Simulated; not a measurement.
# ZrGe2, vacancy hop by nudged elastic band

The input file (plane waves):

```yaml
crystal:
  lattice:
    - [7.68864, 0.0, 0.0]
    - [1.92216, -7.596217, 0.0]
    - [0.0, 0.0, -7.630406]
  atoms:
    - { symbol: Ge, position: [0.37202713, 0.49689495, 0.37578384] }
    - { symbol: Ge, position: [0.12910905, 0.49646119, 0.12428181] }
    - { symbol: Zr, position: [0.05456958, 0.78715775, 0.37034217] }
    - { symbol: Zr, position: [0.44801984, 0.21175947, 0.12273524] }
    - { symbol: Ge, position: [0.22062318, 0.11780076, 0.37841271] }
    - { symbol: Ge, position: [0.28255833, 0.87623553, 0.12945175] }
    - { symbol: Ge, position: [0.37365104, 0.49638883, 0.8808256] }
    - { symbol: Ge, position: [0.1273355, 0.50176529, 0.62324247] }
    - { symbol: Zr, position: [0.05205855, 0.78723481, 0.87660532] }
    - { symbol: Zr, position: [0.44567631, 0.20955722, 0.62568843] }
    - { symbol: Ge, position: [0.27899207, 0.87956487, 0.62958294] }
    - { symbol: Ge, position: [0.87178158, 0.50093745, 0.3680186] }
    - { symbol: Ge, position: [0.62458208, 0.50072037, 0.1224473] }
    - { symbol: Zr, position: [0.55339317, 0.78370889, 0.3765792] }
    - { symbol: Zr, position: [0.94899304, 0.21185936, 0.12693777] }
    - { symbol: Ge, position: [0.71648251, 0.11534215, 0.37774001] }
    - { symbol: Ge, position: [0.78099058, 0.88540791, 0.12468282] }
    - { symbol: Ge, position: [0.87485187, 0.49496324, 0.87533141] }
    - { symbol: Ge, position: [0.62556633, 0.49884939, 0.62624398] }
    - { symbol: Zr, position: [0.55001545, 0.78777304, 0.87191001] }
    - { symbol: Zr, position: [0.9473036, 0.21088321, 0.6251809] }
    - { symbol: Ge, position: [0.72136844, 0.11974667, 0.87526586] }
    - { symbol: Ge, position: [0.78118284, 0.88067478, 0.62711208] }
kpoints:
  mp_grid: { grid: [2, 2, 2] }
magnetization:
  spin_polarized: false
scf:
  occupations: { method: fermi_dirac, width: 0.05 }
hamiltonian:
  pseudopotentials: { kind: paw }
  xc: pbe
basis:
  ecutwfc: 420
neb:
  images: 3
  relax_end_points: true
  climbing: true
  f_tol: 0.05
  max_iterations: 40
  order_check: false
  final_atoms:
    - { symbol: Ge, position: [0.37202713, 0.49689495, 0.37578384] }
    - { symbol: Ge, position: [0.12910905, 0.49646119, 0.12428181] }
    - { symbol: Zr, position: [0.05456958, 0.78715775, 0.37034217] }
    - { symbol: Zr, position: [0.44801984, 0.21175947, 0.12273524] }
    - { symbol: Ge, position: [0.22062318, 0.11780076, 0.37841271] }
    - { symbol: Ge, position: [0.28255833, 0.87623553, 0.12945175] }
    - { symbol: Ge, position: [0.37365104, 0.49638883, 0.8808256] }
    - { symbol: Ge, position: [0.1273355, 0.50176529, 0.62324247] }
    - { symbol: Zr, position: [0.05205855, 0.78723481, 0.87660532] }
    - { symbol: Zr, position: [0.44567631, 0.20955722, 0.62568843] }
    - { symbol: Ge, position: [0.2208566, 1.11839333, 0.87252644] }
    - { symbol: Ge, position: [0.87178158, 0.50093745, 0.3680186] }
    - { symbol: Ge, position: [0.62458208, 0.50072037, 0.1224473] }
    - { symbol: Zr, position: [0.55339317, 0.78370889, 0.3765792] }
    - { symbol: Zr, position: [0.94899304, 0.21185936, 0.12693777] }
    - { symbol: Ge, position: [0.71648251, 0.11534215, 0.37774001] }
    - { symbol: Ge, position: [0.78099058, 0.88540791, 0.12468282] }
    - { symbol: Ge, position: [0.87485187, 0.49496324, 0.87533141] }
    - { symbol: Ge, position: [0.62556633, 0.49884939, 0.62624398] }
    - { symbol: Zr, position: [0.55001545, 0.78777304, 0.87191001] }
    - { symbol: Zr, position: [0.9473036, 0.21088321, 0.6251809] }
    - { symbol: Ge, position: [0.72136844, 0.11974667, 0.87526586] }
    - { symbol: Ge, position: [0.78118284, 0.88067478, 0.62711208] }
```

The command:

```bash
dft run input.yaml --threads 4 --pin off --max-ram 8192MiB --backend cpu --events-out ev --progress --plain --runs-dir out
```

Origin of the cell: a database entry, scaled a little.

The cell is 2×1×2 cells of ZrGe2 with one Ge taken out; atom 11 (Ge) hops into the empty site, 2.59 Å away before the end points are relaxed. All atoms were shaken by about 0.02 Å first.

Output (shortened):

```
Warning: neb: disabling space-group detection — the band's intermediate images generally break the endpoint symmetry, so no spatial operation reduces the k-mesh or symmetrises the density, ex […]
Pseudopotentials: kind: paw
Pseudopotential: Ge, paw, valence charge 14, recommended cutoff 420 eV (normal), Ge.paw
Pseudopotential: Zr, paw, valence charge 12, recommended cutoff 420 eV (normal), Zr.paw
Functional definition: PBE
  exchange = pbe_x(kappa = kappa, mu = beta*pi^2/3)
  correlation = pbe_c(beta = beta)
parallel-image band execution: 3 concurrent image workers
NEB image 0
Crystal: 23 atoms, lattice volume = 445.651 Å³
Basis set: ecut = 420 eV, 8701 PW (Γ), exchange–correlation on 108×108×108 points (8 copies of the dense FFT grid, shifted against one another)
Bands: 184, of which v1, the nominal top of the filled ones, is band 153 counted from 1 (152 counted from 0)
[… 6 lines left out …]
Initial density: superposition of atomic densities (neutral atoms: chi_scale 0, normalization atom), corrected by the library's trained network
Functional: x = pbe(κ = 0.804, μ = 0.219515), c = pbe(β = 0.066725)
SCF iter   1: F=—  HF=-97908.108703 eV  Δρ=3.21e-3  dr2=7.52e-2  defer=22
SCF iter   2: F=—  HF=-97908.108036 eV  Δρ=1.90e-3  dr2=2.60e-2  defer=79
SCF iter   3: F=—  HF=-97908.108076 eV  Δρ=4.41e-4  dr2=2.15e-3  defer=79
[… 3 lines left out …]
SCF iter   7: F=—  HF=-97908.107816 eV  Δρ=8.62e-6  dr2=9.92e-7  defer=79
SCF iter   8: F=—  HF=-97908.107816 eV  Δρ=3.60e-6  dr2=1.72e-7  defer=79
SCF iter   9: F=-97908.107816 eV  HF=-97908.107816 eV  Δρ=1.89e-6  dr2=3.44e-8
NEB iter   1: max|band force component| = 3.269e-1 eV/Å  barrier→ = 0.2327 eV  barrier← = 0.2327 eV  CI = image 2  Δτ_max = 0.1058 Å  (46 SCF iters)
NEB iter   2: max|band force component| = 4.986e-1 eV/Å  barrier→ = 0.3060 eV  barrier← = 0.3060 eV  CI = image 2  Δτ_max = 0.0526 Å  (29 SCF iters)
NEB iter   3: max|band force component| = 1.112e-1 eV/Å  barrier→ = 0.1940 eV  barrier← = 0.1940 eV  CI = image 2  Δτ_max = 0.0147 Å  (27 SCF iters)
NEB iter   4: max|band force component| = 2.708e-2 eV/Å  barrier→ = 0.1884 eV  barrier← = 0.1884 eV  CI = image 2  Δτ_max = 0.0000 Å  (20 SCF iters)
--- NEB band (5 images, 4 band iterations, 122 SCF iterations, 83 more in tests of the images' electronic states and relaxations of end points) ---
  forward barrier  = 0.188431 eV
  backward barrier = 0.188434 eV
  lagrangian_above_aufbau_ev (what the smearing adds, to first order; not taken off the barriers): saddle image -0.029926 eV, end points -0.026835 and -0.026796 eV
  climbing image's point = of an order that was not read
  energies are F+E_penalty+E_count in eV, relative to image 0
  image     s (Å)  Δ vs image 0  max|band force component| (eV/Å)
      0    0.0000      0.000000                                 —
      1    0.4651      0.106089                          2.708e-2
  *   2    0.9302      0.188431                          2.355e-2
      3    1.3955      0.106029                          2.708e-2
      4    1.8608     -0.000004                                 —
```

The converged band:

```tsv
image	path over all atoms (Å)	ΔF (eV)	Ge x	y	z (Å)
0	0.00	0.000	3.84	-7.03	-5.01
1	0.47	0.106	3.84	-7.32	-5.35
2	0.93	0.188	3.84	-7.59	-5.72
3	1.40	0.106	3.84	-7.85	-6.10
4	1.86	0.000	3.84	-8.15	-6.44
```

Highest image (2), forces in eV/Å:

```xyz
23
Lattice="7.689 0.000 0.000 1.922 -7.596 0.000 0.000 0.000 -7.630" Properties=species:S:1:pos:R:3:forces:R:3 pbc="T T T" image=2
Ge    3.834   -3.849   -2.859    0.003   -0.001    0.006
Ge    1.929   -3.728   -0.960   -0.003    0.001   -0.006
Zr    1.960   -6.010   -2.835    0.001   -0.004   -0.002
Zr    3.803   -1.567   -0.984   -0.001    0.004    0.002
Ge    1.916   -0.641   -2.985   -0.001    0.024   -0.010
Ge    3.847   -6.936   -0.834    0.001   -0.024    0.010
Ge    3.812   -3.763   -6.685    0.002   -0.001    0.003
Ge    1.951   -3.814   -4.765   -0.002    0.001   -0.003
Zr    1.882   -5.973   -6.720   -0.002    0.007    0.002
Zr    3.881   -1.604   -4.730    0.002   -0.007   -0.002
Ge    3.843   -7.587   -5.725    0.000    0.000    0.000
Ge    7.691   -3.826   -2.850    0.002    0.003    0.004
Ge    5.760   -3.751   -0.969   -0.002   -0.003   -0.004
Zr    5.728   -6.017   -2.843   -0.002   -0.001    0.001
Zr    7.724   -1.560   -0.976    0.002    0.001   -0.001
Ge    5.768   -0.926   -2.826    0.000   -0.004    0.010
Ge    7.684   -6.651   -0.993    0.000    0.004   -0.010
Ge    7.718   -3.751   -6.672    0.003   -0.001    0.004
Ge    5.734   -3.826   -4.778   -0.003    0.001   -0.004
Zr    5.800   -5.961   -6.716    0.001    0.002    0.000
Zr    7.651   -1.616   -4.734   -0.001   -0.002    0.000
Ge    5.764   -0.856   -6.702    0.000    0.003    0.002
Ge    7.688   -6.721   -4.748    0.000   -0.003   -0.002
```

Barrier of this path: 0.19 eV forwards, 0.19 eV backwards, after 4 band iterations.

Caveats: no moments, though an odd count or open d shells may carry them; the k mesh is coarse if the cell is a metal; a small cell with a neutral vacancy and no spin, whose shape can make like sites unlike; the cell is held at a rescaled volume, and strain moves barriers; the hop was drawn among near neighbours and need not be the easiest path; few images and a loose tolerance, and neither the top nor the ends were tested for their order.

It ran for 180 s of wall time on 4 CPU thread(s) of a shared host, from the program's own first density.
